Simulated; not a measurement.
The cell is COD entry 9008767, as deposited and not checked against the literature; nothing was relaxed.

YAs: DFT, PBEsol, PAW with the program's default frozen-core files, scalar-relativistic.

Command: `dft run input.yaml --threads 1 --pin off --max-ram 3072MiB --backend cpu --events-out ev --progress --plain --runs-dir out` The run took 15 s on 1 thread of Arm Neoverse V1, on a shared host, peak memory 0.41 GiB.

```yaml
crystal:
  lattice:
    - [0.0, 2.893, 2.893]
    - [2.893, 0.0, 2.893]
    - [2.893, 2.893, 0.0]
  atoms:
    - { symbol: "Y", position: [0.0, 0.0, 0.0] }
    - { symbol: As, position: [0.5, 0.5, 0.5] }
kpoints:
  mp_grid: { grid: [12, 12, 12] }
  band_path:
    path:
      - [0.0, 0.0, 0.0]
      - [0.5, 0.0, 0.5]
      - [0.625, 0.25, 0.625]
      - [0.375, 0.375, 0.75]
      - [0.0, 0.0, 0.0]
      - [0.5, 0.5, 0.5]
      - [0.5, 0.25, 0.75]
      - [0.5, 0.0, 0.5]
    npoints: 14
scf:
  occupations: { method: fermi_dirac, width: 0.05 }
hamiltonian:
  xc: pbesol
  pseudopotentials: { kind: paw }
output:
  forces: true
  stress: true
  eigenvalues: true
  efg: { contact_densities: true }
  populations: true
  bader: true
  dos: { projected: true, de: 0.2, e_range: [-14, 8] }
  write_density: true
  write_potential: true
  elf: true
  volumetric_format: npy
```

Output:

```
Y: output.efg is read without spin–orbit coupling, which moves field gradients at and beside such atoms by some per cent and up to a factor of two; PAW files take it under magnetization.noncollinear and magnetization.spin_orbit
Engine: dft
Pseudopotentials: kind: paw
Pseudopotential: Y, paw, valence charge 11, recommended cutoff 420 eV (normal)
Pseudopotential: As, paw, valence charge 15, recommended cutoff 420 eV (normal)
Functional definition: PBEsol
  exchange = pbesol_x
  correlation = pbesol_c
Crystal: 2 atoms, lattice volume = 48.426 Å³
Basis set: ecut = 420 eV, 941 PW (Γ), exchange–correlation on 60×60×60 points (8 copies of the dense FFT grid, shifted against one another)
Bands: 17, of which v1, the nominal top of the filled ones, is band 13 counted from 1 (12 counted from 0)
Symmetry: 48 space group operations
Space group: Fm-3m (ITA 225), of the structure as read, at distance tolerance 3.6e-5 Å
k-points: 72 of 1728
Non-local potential: Y, projectors of the file, l = 0: 3, l = 1: 2, l = 2: 2, l = 3: 1
Non-local potential: As, projectors of the file, l = 0: 2, l = 1: 2, l = 2: 3, l = 3: 1
PAW form: soft (Blöchl's): semilocal exchange-correlation on the pseudo side does not see the compensation charge
PAW frozen core: Y, regenerated for the run's functional, and the local potential with it (the file was generated under x = pbe(κ = 0.804, μ = 0.2195149727645171), c = pbe(β = 0.06672455060314922))
PAW frozen core: As, regenerated for the run's functional, and the local potential with it (the file was generated under x = pbe(κ = 0.804, μ = 0.2195149727645171), c = pbe(β = 0.06672455060314922))
PAW one-centre angular grid: Y, 590 points (default); XC on 64 Gauss nodes
PAW one-centre angular grid: As, 590 points (default); XC on 64 Gauss nodes
Initial density: superposition of atomic densities (neutral atoms: chi_scale 0, normalization atom), corrected by the library's trained network
Initial wavefunctions: pseudopotential atomic-orbital guess
Functional: x = pbesol(κ = 0.804, μ = 0.12345679012345678), c = pbesol(β = 0.046)
SCF iter   1: F=—  HF=-8611.279036 eV  |F-HF|=—  |Δ(HF+E_count)|=         —  Δρ=2.09e-3  dr2=2.17e-3  ethr=1.77e-3  ⟨swp⟩=5.9  Hψ=5749  notcnv=0
preconditioner: auto → none  [insulator: Δε(μ)=0.192 eV  Ē_g=7.427 eV  σ=0.050 eV  W_gap=0.57  n_scr=14 (ndim 8)  ℏωp=15.1 eV  f_vac=0.000  D(μ)=0.27/eV (n_scr^D=0)  ε∞_Penn≈5.1]
SCF iter   2: F=—  HF=-8611.277779 eV  |F-HF|=—  |Δ(HF+E_count)|=   1.26e-3  Δρ=8.87e-4  dr2=2.05e-4  ethr=8.34e-6  ⟨swp⟩=2.0  Hψ=2662  notcnv=0
SCF iter   3: F=—  HF=-8611.277769 eV  |F-HF|=—  |Δ(HF+E_count)|=   1.08e-5  Δρ=4.29e-4  dr2=5.52e-5  ethr=7.88e-7  ⟨swp⟩=3.0  Hψ=2128  notcnv=0
SCF iter   4: F=—  HF=-8611.277772 eV  |F-HF|=—  |Δ(HF+E_count)|=   3.00e-6  Δρ=1.02e-4  dr2=2.46e-6  ethr=2.12e-7  ⟨swp⟩=2.0  Hψ=1505  notcnv=0
iter 5 did not close the SCF: its close was put off for the readings that it lacked (scf_convergence_deferred on its scf_iter line)
SCF iter   5: F=-8611.277772 eV  HF=-8611.277772 eV  |F-HF|=1.20e-8  |Δ(HF+E_count)|=   3.79e-7  Δρ=1.26e-5  dr2=3.29e-8  ethr=9.48e-9  ⟨swp⟩=2.0  Hψ=1465  notcnv=0
SCF iter   6: F=-8611.277772 eV  HF=-8611.277772 eV  |F-HF|=1.98e-10  |Δ(HF+E_count)|=   1.63e-8  Δρ=2.87e-6  dr2=1.14e-9  ethr=1.27e-10  ⟨swp⟩=4.9  Hψ=6284  notcnv=0
the search or the solves at the SCF's close seem to have found levels that the self-consistency loop had missed (the run counts 1). By its estimate they hold under 1e-12 electrons; where the run keeps them, the occupations were computed again with them
SCF 1 converged in 6 iterations: F = -8611.277772 eV  dr2 = 1.14e-9
  greatest PAW one-centre occupation: 0.999 electrons in one spin orbital (limit 2), on the As atom at site 1 (counted from 0), in its partial waves of l = 2
NSCF: frozen V_eff on 99 k-points
SCF converged after 6 iterations
Free energy (F): -8611.277772 eV
Harris-Foulkes:  -8611.277772 eV  (|F-HF|=1.98e-10)
Internal energy: -8611.275646 eV  (E = F + TS)
E sigma→0 (E₀):  -8611.276709 eV
Entropy (-TS):   -0.002126 eV (-1.063 meV/atom)
Fermi energy:    10.606894 eV
--- Per-component energies (eV) ---
  E_band       = -319.945068
  E_kinetic    = 409.880425
  E_local      = -2320.637133  (includes V_loc(G=0)·N_el)
  E_nonlocal   = -617.286756
  E_hartree    = 1155.712260
  E_xc         = -252.073737
  E_vxc        = -279.658279  (∫ρ·V_xc dr)
  E_paw        = -4566.508422  (= ΣΔE_a)
  E_vpaw       = 176.331842  (= ΣTr[D̂ρ^β])
  E_aug_tail   = 0.000011  (compensation charges beyond the density's cutoff)
  E_ewald      = -2421.477495
  E_core_change = 1.115201  (= ΣΔE_core)
  E_smearing   = -0.002126  (= −TS)
  E_closure    = -0.000000  (closes the sum)
  Σ components = -8611.277772   (vs F -8611.277772, Δ=0.00e0)
--- Forces (eV/Å), atoms counted from 1 ---
  atom   1  Y     -0.00000000     0.00000000    -0.00000000
  atom   2  As     0.00000000    -0.00000000    -0.00000000
  max |Σ_I F_I| component: 1.05e-30 eV/Å
--- Stress (GPa, compression-positive) ---
       -1.564868      -0.000000      -0.000000
       -0.000000      -1.564868      -0.000000
        0.000000      -0.000000      -1.564868
  P = ⅓ Tr σ = -1.5649 GPa (-15.649 kbar)
--- PAW observables at the nuclei: V_zz in 10²¹ V/m², potentials from the cell's mean, atoms counted from 1 ---
  atom   1  Y  V_zz =    +0.000000   η = 0.0000   by run symmetry: forbidden
            electrostatic potential = -5715.830643 V   contact ρ = 443146.109192 e/Å³
  atom   2  As V_zz =    +0.000000   η = 0.0000   by run symmetry: forbidden
            electrostatic potential = -4517.743477 V   contact ρ = 235046.497670 e/Å³
--- Band table (eV; the first three rows and the last of 72) ---
  k-point 0: bands = ["-31.6514", "-23.8483", "-23.8483", "-23.8332", "-23.8332", "-23.8332", "-11.6235", "-11.6235", "-11.6235", "-0.4095", "11.1023", "11.1023", "11.1023", "11.9627", "11.9627", "11.9627", "12.7588"]
  k-point 1: bands = ["-31.6505", "-23.8484", "-23.8484", "-23.8332", "-23.8332", "-23.8332", "-11.6391", "-11.6245", "-11.6245", "-0.3307", "10.3476", "10.6499", "10.6499", "12.1260", "12.1260", "12.2386", "13.2807"]
  k-point 2: bands = ["-31.6480", "-23.8485", "-23.8485", "-23.8332", "-23.8330", "-23.8330", "-11.6811", "-11.6270", "-11.6270", "-0.1061", "9.1744", "9.9630", "9.9630", "12.4410", "12.4424", "12.4424", "14.3343"]
  k-point 71: bands = ["-31.6340", "-23.8485", "-23.8466", "-23.8327", "-23.8327", "-23.8318", "-11.7468", "-11.7468", "-11.6998", "0.8056", "8.1848", "8.1848", "8.2629", "13.3593", "13.3593", "14.4188", "15.1088"]
--- Löwdin populations: 2 sites ---
  site symbol       q [e]
     0      Y     10.4608
     1     As     15.4972
  spilling = 0.001616 (of n_electrons = 26.000000)
--- Bader charges: 2 sites ---
  site symbol  charge [e]  shift [e]
     0      Y      1.6819     0.0000
     1     As     -1.6819     0.0000
  estimated error of the sums over rays = 4.1e-4 e
```

populations.tsv:

```
# site	symbol	l	j	q
# orbitals = lowdin
# n_electrons = 26.000000
# spilling = 0.001616
0	Y	0_4S	-	1.972616
0	Y	0_5S	-	0.442832
0	Y	1_4P	-	5.986832
0	Y	2_4D	-	2.058499
1	As	0_4S	-	1.555646
1	As	1_4P	-	3.944862
1	As	2_3D	-	9.996706
```

bader_charges.tsv:

```
# site	symbol	x_ang	y_ang	z_ang	partial_charge_e	electrons	volume_ang3	relative_density_drop	shared_charge_e	partial_wave_shift_e
# quadrature_error_electrons = 4.1e-4
0	Y	0.0000	0.0000	0.0000	1.68188	37.31812	16.08	-	1.68188	0.00000
1	As	2.8930	2.8930	2.8930	-1.68188	34.68188	32.35	-	-1.68188	0.00000
```
